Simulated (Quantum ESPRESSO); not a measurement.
The system is Si, a slab with vacuum.

```
CELL_PARAMETERS angstrom
3.83132 0.00000 0.00000
-1.91566 3.31802 0.00000
0.00000 0.00000 22.13065
ATOMIC_POSITIONS crystal
Si 0.66667 0.33333 0.33890
Si 0.33333 0.66667 0.37496
Si 0.33333 0.66667 0.48197
Si 0.66667 0.33333 0.51803
Si 0.66667 0.33333 0.62504
Si 0.33333 0.66667 0.66110
```

A sound run:

| Property | Result |
| --- | --- |
| Program | Quantum ESPRESSO 7.5 |
| Task | work function |
| Functional | PBE |
| Potentials or basis | PseudoDojo 0.4.1 SR PBE standard |
| Cutoff | 490 eV |
| Density cutoff | 1959 eV |
| k mesh | 8 × 8 × 1 |
| Occupations | fermi-dirac, width 0.05 eV |
| Spin | no spin polarisation |

It gives largest force 0.674 eV/Å; band gap on the k mesh none (metal or under the smearing width).

Task: What do these careless settings give instead: cutoff 190 eV in place of 490 eV; density cutoff 789 eV in place of 1959 eV?

Result: Largest force 0.698 eV/Å; band gap on the k mesh none (metal or under the smearing width). The run converged, but these numbers show the error of the settings and aren't properties of the slab.

Timing: of two timed runs behind this, the shorter took 8.4 s of wall time and the longer 28 s, on 2 MPI ranks of Arm Neoverse V2. The hosts were shared with other jobs.
